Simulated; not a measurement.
TaRu: energy along a strain

TaRu, P4/mmm, a = 3.053 Å, c = 3.389 Å (as given, not relaxed at this level: -5.2 GPa). The structure is a COD entry; whether it is the stable form wasn't checked. The program: PBEsol, PAW, 420 eV, Γ-centred 16×16×14 mesh on 2 atoms, Gaussian smearing 0.15 eV; no spin polarisation. Cell vectors (Å): 3.053 0.000 0.000; 0.000 3.053 0.000; 0.000 0.000 3.389. The cell is strained by x per cent times the pattern (0 0 0 1 0 0) in the order xx yy zz yz xz xy (engineering shears), with fractional coordinates held. y is the free energy over the start, V0 = 15.794 Å³/atom. Symmetry makes y even in x.

```
x (%) y (meV/atom)
-2.00             ?
-1.00          0.32
 0.00          0.00
 0.25          0.02
 0.50          0.08
 0.75          0.18
 1.25          0.51
 1.50          0.73
 1.75          0.99
```

Task: Fit y = c2 x² + c4 x⁴ to the other rows, get the stiffness along the pattern, and predict the missing energy.

Result: Least squares on the rows shown. y = 0.3240 x² − 0.0001095 x⁴. The clamped-ion stiffness p·C·p = 2 × 3.240 eV × 160.2 / 15.794 Å³ = 66 GPa, which is C44 in these axes (second derivative at the start, which stands under stress). At x = -2.00 the fit asked for gives 1.29 meV/atom. The run gave 1.29 meV/atom, the same to the digits shown.

Spin–orbit coupling is left out, which can shift energies with elements as heavy as these.

The energy rises almost purely quadratically, so the tetragonal cell resists this shear and shows no sign of a double well within the strains sampled. The quartic term contributes less than the last printed digit even at the largest strain, so its negative sign is no evidence of softening, and the successful prediction mainly confirms harmonic behaviour. Holding the fractional coordinates costs nothing here: with one Ta and one Ru per cell, each atom sits on an inversion centre that the shear preserves, so no internal relaxation can lower the 66 GPa.

The restoring force probably comes mainly from directional d–d bonding between Ta and Ru, whose partly filled d shells together put the alloy near the middle of the d band, where cohesion is strong. Near-equiatomic TaRu is known for martensitic transformations, including one from the tetragonal phase to a lower-symmetry structure on cooling. A positive C44 doesn't contradict this, since such a change may proceed through another strain or through atomic shuffles in a larger cell.

Cost: 9 of the runs behind this (PBEsol single point; inputs of 2 atoms) took 11 to 81 s of wall time each (median 73 s), on one thread of Arm Neoverse V2 or Intel Xeon at 2.5 GHz (Skylake/Cascade Lake). Launch command: `dft run input.yaml --threads 1 --pin off --max-ram 2560MiB --backend cpu --events-out ev --progress --plain --runs-dir out`. The hosts were shared with other jobs. The program was a development build.
